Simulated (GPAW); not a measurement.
Runs of GPAW 26.7.0 on AlAs. Symmetry: F-43m, No. 216, cubic system. Conventional cell: a = 5.661 Å, b = 5.661 Å, c = 5.661 Å, α = 90.00°, β = 90.00°, γ = 90.00°. As (site symmetry -43m) is surrounded by 4 Al at 2.45 Å. Around Al (site symmetry -43m) lie 4 As at 2.45 Å. 

```csv
task,level,potentials or basis,k mesh,cutoff (eV),smearing,response ecut,response k mesh,response bands,kernels,coarser k mesh,mesh quality,gap on the mesh (eV)
dielectric tensor,AM05,"PAW data sets generated in the run's folder for this functional, pw",7 × 7 × 7,400,fermi-dirac 0.001 eV,80 eV,20 × 20 × 20,24,["RPA"],20 × 20 × 20,not flagged,(a)
electron localisation function,LDA,"PAW data sets generated in the run's folder for this functional, pw",4 × 4 × 4,510,fermi-dirac 0.01 eV,-,-,-,-,-,coarse,1.31
dielectric tensor,RPBE,"the program's PAW data sets (release 1.2.1) made for this functional, pw",7 × 7 × 7,400,fermi-dirac 0.001 eV,80 eV,20 × 20 × 20,24,["RPA"],20 × 20 × 20,not flagged,1.62
dielectric tensor,LDA,"the program's PAW data sets (release 1.2.1) made for this functional, pw",7 × 7 × 7,400,fermi-dirac 0.001 eV,80 eV,20 × 20 × 20,24,["RPA"],20 × 20 × 20,not flagged,1.45
dielectric tensor,PBEsol,"PAW data sets generated in the run's folder for this functional, pw",7 × 7 × 7,400,fermi-dirac 0.001 eV,80 eV,20 × 20 × 20,24,["RPA"],20 × 20 × 20,not flagged,(b)
```

Alike in all rows: no spin polarisation; cell as given.

**Question.** Estimate the missing entries.

**Answer.** (a) 1.50; (b) 1.43.

Caveats: some runs use coarse meshes; the long-wavelength limit can be off by a per cent or two (some runs).

A k mesh can miss the band edges, and the runs leave out spin-orbit coupling on As.

Runs at the PBE level aren't shown here.

Time and hardware: 5 timed runs behind this (inputs of 2 atoms) needed 7.3 s to 1.7 min of wall time each (median 1.7 min), on one thread of Arm Neoverse V1. The hosts were shared, so the times are rough.
